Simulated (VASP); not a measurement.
## TiPd: equation of state with LDA

Crystal: TiPd.

```
Pd Ti
1.0
     3.10457    0.00000    0.00000
     0.00000    3.10457    0.00000
     0.00000    0.00000    3.10457
Pd Ti
1 1
Direct
  0.00000 0.00000 0.00000
  0.50000 0.50000 0.50000
```

- Program: VASP 6.6.1
- Task: equation of state
- Functional: LDA
- Potentials or basis: VASP PAW LDA potentials, release 64 (Pd, Ti_sv)
- Cutoff: 520 eV
- k mesh: 8 × 8 × 8
- Occupations: fermi-dirac, width 0.05 eV
- Spin: no spin polarisation
- Ladder: gaps
- Further INCAR settings: ALGO = Fast; EDIFF = 1e-07

The equilibrium volume is 14.97 Å³/atom. The bulk modulus is 183 GPa and the pressure derivative of the bulk modulus is 4.5 (rough: it moves with the points fitted).

Energy against volume, from the lowest point:
```
volume (Å³/atom)  energy (meV/atom)
          14.363              14.99
          14.662               3.68
          14.961               0.00
          15.261               3.19
          15.560              12.50
```

All runs of the series together: 55 s on 1 thread of Intel(R) Xeon(R) 6975P-C (Granite Rapids), with other jobs on the host.
